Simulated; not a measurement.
27Al NMR of the central transition in Al₂Si₂H₄O₉

Cell: a computed structure from the Materials Project (it need not be an observed phase), atoms as given.

```cif
data_Al2Si2H4O9
_symmetry_space_group_name_H-M 'Cc'
_symmetry_Int_Tables_number 9
_cell_length_a 5.2152
_cell_length_b 9.0575
_cell_length_c 14.5899
_cell_angle_alpha 90.000
_cell_angle_beta 96.422
_cell_angle_gamma 90.000
loop_
_atom_site_label
_atom_site_type_symbol
_atom_site_symmetry_multiplicity
_atom_site_Wyckoff_symbol
_atom_site_fract_x
_atom_site_fract_y
_atom_site_fract_z
Al1 Al 4 a 0.5856 0.7545 0.2692
Al3 Al 4 a 0.5799 0.4190 0.2709
Si5 Si 4 a 0.4865 0.9010 0.4606
Si7 Si 4 a 0.5000 0.5727 0.4613
H9 H 4 a 0.5071 0.1831 0.3460
H11 H 4 a 0.7039 0.2589 0.1417
H13 H 4 a 0.6914 0.9476 0.1482
H15 H 4 a 0.2182 0.0830 0.1436
O17 O 4 a 0.5399 0.7378 0.5081
O19 O 4 a 0.2424 0.9719 0.5084
O21 O 4 a 0.7343 0.0059 0.4950
O23 O 4 a 0.4205 0.8907 0.3497
O25 O 4 a 0.4948 0.5822 0.3502
O27 O 4 a 0.4143 0.2767 0.3439
O29 O 4 a 0.2571 0.7808 0.2063
O31 O 4 a 0.7557 0.8940 0.2034
O33 O 4 a 0.1738 0.0855 0.2065
```

One atom of each set is listed; the run and its k-mesh use a cell of 34 atoms with edges of 5.23, 5.23, 14.59 Å.

The numbers come from a DFT calculation (r2SCAN, plane waves and PAW, scalar-relativistic, 500 eV cutoff, Γ-centred 5×5×2 k-points, Fermi–Dirac smearing 0.02 eV).

27Al has I = 5/2 and Q = 146.6 mb (Pyykkö 2018); at 35.2 T its Larmor frequency is ν₀ = 390.8 MHz. Only the quadrupole interaction is simulated: positions count from each site's isotropic chemical shift, and J coupling is left out, as are shift anisotropy and dipolar coupling, which fast spinning averages.

Question: What does the 27Al spectrum (fast magic-angle spinning) show for each site?

Answer: 

| site | first shell | C_Q (MHz) | η | P_Q (MHz) | δ_QIS (ppm) | breadth (kHz) |
| --- | --- | --- | --- | --- | --- | --- |
| Al1 | 6 O at 1.87–2.04 Å | -3.51 | 1.00 | 4.05 | -0.645 | 0.552 |
| Al3 | 6 O at 1.87–2.02 Å | 2.99 | 1.00 | 3.45 | -0.469 | 0.401 |

δ_QIS = −(ν_Q²/30ν₀²)[I(I+1) − 3/4](1 + η²/3) × 10⁶ ppm with ν_Q = 3|C_Q|/[2I(2I−1)]; it falls as 1/B₀² in ppm, and the breadth as 1/B₀ in kHz.

At this cell the r2SCAN pressure is -5 GPa, so with r2SCAN the cell would shrink if it were relaxed. The entry's cell may itself be off. The largest force is 0.5 eV/Å, so the atoms aren't at the calculated equilibrium and relaxing them would move these values. With these PAW files V_zz is typically within 2 to 3 % of all-electron values, but misses above 10 % occur on Al.

Run time: the run behind this (34 atoms in its input) needed 4.1 min (wall time) on one thread of Arm Neoverse V1. Launch command: `dft run input.yaml --threads 1 --pin off --max-ram 2560MiB --backend cpu --events-out ev --progress --plain --runs-dir out`. The host was shared, so the time is rough. The program was a development build.
